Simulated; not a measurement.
# BN with Mn replacing B: field gradients at two levels of theory

Cell: a supercell of BN (zinc blende type, F-43m) built from a structure deposited in the COD, with the ions relaxed around the defect (PBE).

```
CELL_PARAMETERS angstrom
0.00000 5.42250 5.42250
5.42250 0.00000 5.42250
5.42250 5.42250 0.00000
ATOMIC_POSITIONS crystal
Mn 0.00090 0.00090 0.99965
B 0.00182 0.00182 0.33410
B 0.00178 0.00178 0.66302
B 0.00192 0.33381 0.00236
B 0.00037 0.33315 0.33352
B 0.00191 0.33373 0.66254
B 0.00178 0.66287 0.00215
B 0.00181 0.66278 0.33378
B 0.00091 0.66628 0.66668
B 0.33381 0.00192 0.00236
B 0.33315 0.00037 0.33352
B 0.33373 0.00191 0.66254
B 0.33318 0.33318 0.00068
B 0.33318 0.33318 0.33355
B 0.33299 0.33299 0.66729
B 0.33357 0.66241 0.00228
B 0.33298 0.66690 0.33345
B 0.33297 0.66689 0.66722
B 0.66287 0.00178 0.00215
B 0.66278 0.00181 0.33378
B 0.66628 0.00091 0.66668
B 0.66241 0.33357 0.00228
B 0.66690 0.33298 0.33345
B 0.66689 0.33297 0.66722
B 0.66632 0.66632 0.00125
B 0.66687 0.66687 0.33340
B 0.66632 0.66632 0.66666
N 0.09486 0.09486 0.09555
N 0.08300 0.08300 0.41732
N 0.09470 0.09470 0.71568
N 0.08303 0.41715 0.08335
N 0.08304 0.41707 0.41711
N 0.08387 0.41619 0.75026
N 0.09429 0.71657 0.09481
N 0.08392 0.74981 0.41667
N 0.08393 0.74979 0.75013
N 0.41715 0.08303 0.08335
N 0.41707 0.08304 0.41711
N 0.41619 0.08387 0.75026
N 0.41691 0.41691 0.08337
N 0.41657 0.41657 0.41697
N 0.41658 0.41658 0.75043
N 0.41622 0.74986 0.08428
N 0.41657 0.75008 0.41695
N 0.41622 0.74986 0.75018
N 0.71657 0.09429 0.09481
N 0.74981 0.08392 0.41667
N 0.74979 0.08393 0.75013
N 0.74986 0.41622 0.08428
N 0.75008 0.41657 0.41695
N 0.74986 0.41622 0.75018
N 0.74978 0.74978 0.08432
N 0.74979 0.74979 0.41665
N 0.74993 0.74993 0.75033
```

Atoms are numbered from 1 in the order listed; like atoms form one site, named after its first atom.

First run. All values are calculated (DFT, PBE, plane waves and PAW, scalar-relativistic, collinear spin, 420 eV cutoff, Γ-centred 3×3×3 k-points, Fermi–Dirac smearing 0.01 eV, cell charge -1), not measured. Start moments as typed (μB): 5 on each Mn, none on the rest.

```json
{"site": "Mn", "atom": "1", "V_zz (10²¹ V/m²)": "-1.18", "η": "0.91", "m (μB)": "0.26"}
{"site": "B8", "atom": "8", "V_zz (10²¹ V/m²)": "0.38", "η": "0.81", "m (μB)": "0.00"}
{"site": "B16", "atom": "16", "V_zz (10²¹ V/m²)": "0.38", "η": "0.78", "m (μB)": "0.00"}
{"site": "N28", "atom": "28", "V_zz (10²¹ V/m²)": "-3.91", "η": "0.01", "m (μB)": "0.00"}
{"site": "N29", "atom": "29", "V_zz (10²¹ V/m²)": "-1.27", "η": "0.14", "m (μB)": "0.00"}
{"site": "N30", "atom": "30", "V_zz (10²¹ V/m²)": "-3.86", "η": "0.01", "m (μB)": "0.00"}
{"site": "N31", "atom": "31", "V_zz (10²¹ V/m²)": "-1.23", "η": "0.14", "m (μB)": "0.00"}
{"site": "N32", "atom": "32", "V_zz (10²¹ V/m²)": "-1.22", "η": "0.14", "m (μB)": "0.00"}
{"site": "N33", "atom": "33", "V_zz (10²¹ V/m²)": "-0.15", "η": "0.49", "m (μB)": "0.00"}
{"site": "N34", "atom": "34", "V_zz (10²¹ V/m²)": "-3.65", "η": "0.02", "m (μB)": "0.00"}
{"site": "N40", "atom": "40", "V_zz (10²¹ V/m²)": "-1.19", "η": "0.14", "m (μB)": "0.00"}
{"site": "N43", "atom": "43", "V_zz (10²¹ V/m²)": "-0.15", "η": "0.50", "m (μB)": "0.00"}
{"site": "N45", "atom": "45", "V_zz (10²¹ V/m²)": "-0.15", "η": "0.49", "m (μB)": "0.00"}
{"site": "N53", "atom": "53", "V_zz (10²¹ V/m²)": "-0.14", "η": "0.33", "m (μB)": "0.00"}
```

Second run. The same atoms and settings, except that the functional is r2SCAN and the cutoff is 500 eV.

Problem. What does the second run give?

Solution. 

```csv
site,atom,V_zz,η,change of V_zz,m (μB)
Mn,1,-0.35,0.82,+0.83,3.13
B8,8,0.41,0.67,+0.03,0.01
B16,16,0.41,0.61,+0.03,0.01
N28,28,-5.90,0.00,-1.99,0.05
N29,29,-1.67,0.12,-0.40,0.02
N30,30,-5.89,0.00,-2.03,0.05
N31,31,-1.63,0.13,-0.40,0.02
N32,32,-1.62,0.13,-0.40,0.02
N33,33,-0.18,0.32,-0.03,0.01
N34,34,-5.84,0.00,-2.19,0.05
N40,40,-1.59,0.13,-0.40,0.02
N43,43,-0.18,0.37,-0.03,0.01
N45,45,-0.18,0.38,-0.03,0.01
N53,53,-0.15,0.62,-0.01,0.00
```

The largest change of V_zz is on N34, from -3.65 to -5.84. In per cent, |V_zz| changes by +51 to +60 on N (all sites that start above 2). Where |V_zz| stays above 0.1 and the axes keep their order, η moves most on B16, from 0.78 to 0.61. On N43, N33, N45, N53, N35, N52, N36 (not all in the table) V_xx and V_yy change places (or their axes turn by over 50°), so the two values of η hide a larger change. The table leaves out 20 of the 34 sites, with |V_zz| up to 0.42; their tensors move by 0.11 at most along any direction. The statements above cover all sites. The absolute magnetisation of the cell goes from 0.6 to 5.0 μB. The first run finds no gap above 0.1 eV, the second does.

The defect repeats with the cell of 54 atoms, so it feels its images: sites between two images don't show the values beside a lone defect, and zeros or small values of η there can come from the images' arrangement. A uniform background compensates the cell's charge.
For the first run: The centre was started off its lattice site, so that it could distort. The defect cell has no gap above 0.1 eV on its mesh, so the values can hang on the smearing and the k-mesh. The cell keeps the host's lattice, where the PBE pressure is 12 GPa (in a charged cell this depends on the convention for the mean potential). The run lost most of its start moments on Mn; a state with other moments may lie lower.
For the second run: The program didn't check the stability of this electronic state in full, so a lower one may lie near. The cell keeps the host's lattice, where the r2SCAN pressure is 11 GPa (in a charged cell this depends on the convention for the mean potential).

Run times: of two timed runs behind this (inputs of 54 atoms), the shorter needed 2.7 min of wall time and the longer 14 min, on 4 threads of Arm Neoverse V2. Launch command: `dft run input.yaml --threads 4 --pin off --max-ram 8192MiB --backend cpu --events-out ev --progress --plain --runs-dir out`. The machines were shared, and the program was a development build.
